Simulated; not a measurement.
MnPt:

```xyz
2
Lattice="2.8300 0.0000 0.0000 0.0000 2.8300 0.0000 0.0000 0.0000 3.6600" Properties=species:S:1:pos:R:3 pbc="T T T"
Pt    1.4150    1.4150    1.8300
Mn    0.0000    0.0000    0.0000
```

A run of the program on this cell left the log below. Logs are shortened: lines on timing, memory, paths and dates and some standing lists are left out, and cuts for length are marked.

```text
Warning: RAYON_NUM_THREADS=2 ignored (pool sized by the plan → 2); use --threads N
Engine: dft, aarch64-unknown-linux-gnu
Pseudopotentials: kind: paw
Pseudopotential: Pt, paw, valence charge 18, recommended cutoff 420 eV (normal), Pt.paw
Pseudopotential: Mn, paw, valence charge 15, recommended cutoff 420 eV (normal), Mn.paw
Functional definition: PBE
  parameter kappa = 0.804
  parameter beta = 0.06672455060314922
  exchange = pbe_x(kappa = kappa, mu = beta*pi^2/3)
  correlation = pbe_c(beta = beta)
Crystal: 2 atoms, lattice volume = 29.313 Å³
Basis set: ecut = 420 eV, 545 PW (Γ), exchange–correlation on 40×40×50 points (8 copies of the dense FFT grid, shifted against one another)
Bands: 23, of which v1, the nominal top of the filled ones, is band 17 counted from 1 (16 counted from 0)
Symmetry: 16 space group operations
Space group: P4/mmm (ITA 123), of the structure as read, at distance tolerance 3.1e-5 Å
Magnetic group: BNS 123.339 (UNI 999), of the structure as read, at distance tolerance 3.1e-5 Å
k-points: 60 of 567
Non-local potential: Pt, projectors of the file, l = 0: 3, l = 1: 2, l = 2: 2, l = 3: 1
Non-local potential: Mn, projectors of the file, l = 0: 3, l = 1: 2, l = 2: 3, l = 3: 1
PAW form: soft (Blöchl's): semilocal exchange-correlation on the pseudo side does not see the compensation charge
PAW one-centre angular grid: Pt, 590 points (default); XC on 64 Gauss nodes
PAW one-centre angular grid: Mn, 590 points (default); XC on 64 Gauss nodes
Initial density: superposition of atomic densities (chi_scale 0.1, normalization cell)
Starting moments: Σ|m| = 4 μB on 1 of 2 sites
Initial wavefunctions: pseudopotential atomic-orbital guess
Functional: x = pbe(κ = 0.804, μ = 0.2195149727645171), c = pbe(β = 0.06672455060314922)
SCF iter   1: F=—  HF=-16422.649834 eV  |F-HF|=—  |Δ(HF+E_count)|=         —  Δρ=6.48e-2 (↑4.40e-2 ↓6.48e-2)  dr2=4.27e0  dr2_m=9.70e-2  M=3.715 μB ∫|m|=3.767 μB  β_m=0.30  ethr=3.10e-3  ⟨swp⟩=4.8  Hψ=10313  notcnv=0
Mixer restart at iter 1: flushing history
preconditioner: auto → none  [metal: Δε(μ)=0.009 eV  Ē_g=8.886 eV  σ=0.022 eV  W_gap=0.23  n_scr=6 (ndim 8)  ℏωp=28.3 eV  f_vac=0.000  D(μ)=3.13/eV (n_scr^D=36)  sad-step TF]
SCF iter   2: F=—  HF=-16422.388719 eV  |F-HF|=—  |Δ(HF+E_count)|=   2.61e-1  Δρ=3.89e-2 (↑1.96e-2 ↓3.89e-2)  dr2=1.23e0  dr2_m=4.02e-2  M=3.964 μB ∫|m|=4.018 μB  β_m=0.45  ethr=3.10e-3  ⟨swp⟩=2.0  Hψ=4317  notcnv=0  defer=192
[... 11 lines left out ...]
SCF 1 converged in 12 iterations: F = -16422.455712 eV  dr2 = 3.17e-9
  greatest PAW one-centre occupation: 1.002 electrons in one spin orbital (limit 2), on the Mn atom at site 1 (counted from 0), in its partial waves of l = 1
SCF converged after 12 iterations
Magnetization: 4.1592 μB (18.5796 up, 14.4204 down)
Absolute magnetization: 4.2647 μB (∫|ρ↑−ρ↓|, with the PAW one-centre terms)
Spin contamination: 0.1039 ħ² per cell (⟨S²⟩ above its minimum at these occupations)
Per-site moments (μB) at R_I (Å): [(0.3654178472961519, 1.1185787683205417), (3.7264791956517627, 1.1185787683205417)]
Free energy (F): -16422.455712 eV
Harris-Foulkes:  -16422.455712 eV  (|F-HF|=2.99e-9)
Internal energy: -16422.455177 eV  (E = F + TS)
E sigma→0 (E₀):  -16422.455445 eV
Entropy (-TS):   -0.000536 eV (-0.268 meV/atom)
Fermi energy:    19.423475 eV
--- Per-component energies (eV) ---
  E_band       = -370.072703
  E_kinetic    = 939.583327
  E_local      = -3342.999227  (includes V_loc(G=0)·N_el)
  E_nonlocal   = 446.645153
  E_hartree    = 1313.302578
  E_xc         = -375.018450
  E_vxc        = -447.708177  (∫ρ·V_xc dr)
  E_paw        = -10757.422997  (= ΣΔE_a)
  E_vpaw       = -592.200311  (= ΣTr[D̂ρ^β])
  E_aug_tail   = 0.000181  (compensation charges beyond the density's cutoff)
  E_ewald      = -4646.545741
  E_smearing   = -0.000536  (= −TS)
  E_closure    = 0.000000  (closes the sum)
  Σ components = -16422.455712   (vs F -16422.455712, Δ=0.00e0)
--- Forces (eV/Å), atoms counted from 1 ---
  atom   1  Pt     0.00000000     0.00000000     0.00000000
  atom   2  Mn    -0.00000000    -0.00000000     0.00000000
  max |Σ_I F_I| component: 4.24e-29 eV/Å
--- Stress (GPa, compression-positive) ---
        5.856519       0.000000       0.000000
        0.000000       5.856519       0.000000
        0.000000       0.000000       1.540913
  P = ⅓ Tr σ = 4.4180 GPa (44.180 kbar)
--- Band table (eV; the first three rows and the last of 120) ---
  k-point 0 ↑: bands = ["-79.0630", "-61.5914", "-33.3060", "-33.2254", "-33.2254", "-30.3010", "-30.3010", "-30.2778", "10.1291", "13.3871", "13.5599", "16.1523", "16.1523", "16.7955", "17.4387", "18.0829", "18.9919", "19.3328", "19.3328", "22.3404", "29.6933", "29.8763", "29.8763"]
  k-point 1 ↑: bands = ["-79.0630", "-61.5915", "-33.3058", "-33.2249", "-33.2249", "-30.3015", "-30.3015", "-30.2811", "10.3988", "13.5007", "13.6554", "16.2471", "16.2471", "16.6505", "17.5057", "17.9745", "18.9117", "19.0676", "19.0676", "21.1200", "30.4474", "30.4474", "31.2204"]
  k-point 2 ↑: bands = ["-79.0629", "-61.5914", "-33.3055", "-33.2237", "-33.2237", "-30.3028", "-30.3028", "-30.2883", "11.1415", "13.7573", "13.9087", "16.2878", "16.5299", "16.5299", "17.6833", "17.6933", "18.4377", "18.4377", "18.6948", "19.0031", "31.9664", "31.9664", "33.9622"]
  k-point 59 ↓: bands = ["-78.8093", "-57.4943", "-33.1093", "-33.1088", "-32.9855", "-26.3890", "-26.3888", "-26.3013", "14.1529", "14.9776", "15.0479", "17.2269", "18.4259", "18.5317", "18.7293", "20.0771", "21.5791", "22.4018", "25.3548", "27.0036", "27.0140", "28.1764", "28.9013"]
```

Task: Write the input and the command behind it.

Result: Single point with PBE, collinear spin, ferromagnetic start. The files as run (others can give the same):

input.yaml
```yaml
crystal:
  lattice:
    - [2.83, 0.0, 0.0]
    - [0.0, 2.83, 0.0]
    - [0.0, 0.0, 3.66]
  atoms:
    - { symbol: Pt, position: [0.5, 0.5, 0.5] }
    - { symbol: Mn, position: [0.0, 0.0, 0.0], spin: 4.0 }
hamiltonian:
  xc: pbe
  pseudopotentials: { kind: paw }
magnetization:
  spin_polarized: true
kpoints:
  mp_grid: { grid: [9, 9, 7] }
scf:
  occupations: { method: gaussian, width: 0.022 }
output:
  forces: true
  stress: true
  eigenvalues: true
```

Potentials or basis: built-in PAW.
Command:
```console
$ dft run input.yaml --threads 2 --pin off --max-ram 5632MiB --backend cpu --events-out ev --progress --plain --runs-dir out
```

Timing: a run of the PBE single point behind this (2 atoms in its input) took 4 s of wall time on 2 threads of Arm Neoverse V1, with a peak memory of 0.35 GiB. The host was shared, so the time is rough. The program was a development build.
